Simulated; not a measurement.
Crystal: LaBi.

```
CELL_PARAMETERS angstrom
0.00000 3.28250 3.28250
3.28250 0.00000 3.28250
3.28250 3.28250 0.00000
ATOMIC_POSITIONS crystal
Bi 0.50000 0.50000 0.50000
La 0.00000 0.00000 0.00000
```

Base run:

```yaml
Program: an electronic-structure code
Functional: r2SCAN
Potentials_or_basis: built-in PAW
Cutoff: 500 eV
Density_cutoff: 2000 eV
k_mesh: 7 × 7 × 7
Occupations: fermi-dirac, width 0.05 eV
Spin: no spin polarisation
```

Its results: band gap on the k mesh none (metal or under the smearing width); pressure 2.5 GPa.

Q: The run is repeated on the same cell with these changes: functional from r2SCAN to LDA; cutoff from 500 eV to 420 eV; density cutoff from 2000 eV to 1680 eV. What comes out?

A: Band gap on the k mesh none (metal or under the smearing width); pressure -1.5 GPa.

Caveats: spin-orbit coupling is left out, which moves the levels of the heavy elements; the PAW data sets come from PBE, with cores solved anew for the run's functional, which leaves a small shift of forces and pressure; the magnetic or orbital state may not be the lowest (some runs).

Not every run made on this cell is shown here.

Wall-clock times with 2 atoms in the input: LDA band structure, 4.2 s; r2SCAN band structure, 10 s. They ran on 2 threads of Arm Neoverse V1. The times give a sense of scale, and aren't a controlled comparison. The hosts were shared, so the times are rough. The program was a development build.
